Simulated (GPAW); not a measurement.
## LuN: single point with LDA

Crystal: LuN.

```
Lu N
1.0
     0.00000    2.38300    2.38300
     2.38300    0.00000    2.38300
     2.38300    2.38300    0.00000
Lu N
1 1
Direct
  0.00000 0.00000 0.00000
  0.50000 0.50000 0.50000
```

* Program: GPAW 26.7.0
* Task: single point
* Functional: LDA
* Potentials or basis: the program's PAW data sets (release 1.2.1) made for this functional
* Cutoff: 800 eV
* Basis: pw
* k mesh: 10 × 10 × 10
* Occupations: gaussian, width 0.05 eV
* Spin: no spin polarisation
* Maxiter: 150

* Pressure: -12.1 GPa
* Band gap on the k mesh: none (metal or under the smearing width)

Levels at points of the mesh, in eV from the Fermi level:
```
           k point  band 12  band 13  band 14  band 15  band 16  band 17  band 18  band 19
(0.00, 0.00, 0.00)    -3.20     0.10     0.10     0.10     3.16     3.16     3.16     3.41
(0.50, 0.50, 0.00)    -3.25    -2.34    -0.57    -0.57    -0.10     7.44     7.53     8.71
(0.50, 0.50, 0.50)    -3.20    -3.20    -2.70    -2.70     5.94     6.69     6.85     6.85
```

Run time: 41 s on 1 thread of Arm Neoverse V2, with other jobs on the host, peak memory 0.21 GiB.

Caveat: one-centre terms of the f shell are cut off. Spin-orbit coupling is left out, which matters for the levels of Lu.
